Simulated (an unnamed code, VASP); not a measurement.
## One calculation of AlAu, two programs

Contents of INCAR:

```
  PREC = Accurate
  ENCUT = 520
  EDIFF = 1E-6
  ISMEAR = -1
  SIGMA = 0.05
  LREAL = F
  LASPH = T
  NELM = 100
  ALGO = Normal
  ISIF = 2
  LWAVE = F
  LCHARG = F
  GGA = CA
  NBANDS = 14
```

KPOINTS

```
regular mesh
0
Gamma
  13 13 13
```

Contents of POSCAR:

```
AlAu
1.0
    3.2239420000      0.0000000000      0.0000000000
    0.0000000000      3.2239420000      0.0000000000
    0.0000000000      0.0000000000      3.2239420000
Al Au
1 1
Direct
    0.0000000000      0.0000000000      0.0000000000
    0.5000000000      0.5000000000      0.5000000000
```

Input for the unnamed code:

```yaml
crystal:
  lattice:
    - [3.223942, 0.0, 0.0]
    - [0.0, 3.223942, 0.0]
    - [0.0, 0.0, 3.223942]
  atoms:
    - { symbol: Al, position: [0.0, 0.0, 0.0] }
    - { symbol: Au, position: [0.5, 0.5, 0.5] }
kpoints:
  mp_grid: { grid: [13, 13, 13] }
  band_path:
    path:
      - [0.0, 0.0, 0.0]
      - [0.0, 0.5, 0.0]
      - [0.5, 0.5, 0.0]
      - [0.0, 0.0, 0.0]
      - [0.5, 0.5, 0.5]
      - [0.0, 0.5, 0.0]
      - [0.5, 0.5, 0.5]
      - [0.5, 0.5, 0.0]
    npoints: 5
scf:
  occupations: { method: fermi_dirac, width: 0.05 }
hamiltonian:
  xc: lda
  pseudopotentials: { kind: all_electron, lapw: { basis_error: 0.00025 } }
output:
  forces: true
  stress: true
  eigenvalues: true
```

Alike in both runs: task single point; functional LDA; k mesh 13 × 13 × 13; occupations fermi-dirac, width 0.05 eV; no spin polarisation.

|  | VASP | unnamed code |
| --- | --- | --- |
| version | VASP 6.6.1 | unnamed code |
| potentials or method | VASP PAW LDA potentials, release 64 (Al, Au) | all-electron LAPW, scalar-relativistic |
| plane-wave cutoff (eV) | 520 | see its input |

The unnamed code gave:

* pressure (GPa): -7.6

Question: Estimate VASP's values.

Answer: Pressure (GPa): -7.4.

The unnamed code ran all-electron here, so the differences hold the error of VASP's frozen core and of both bases.

The runs have no spin-orbit coupling, so splittings on Au are missing.
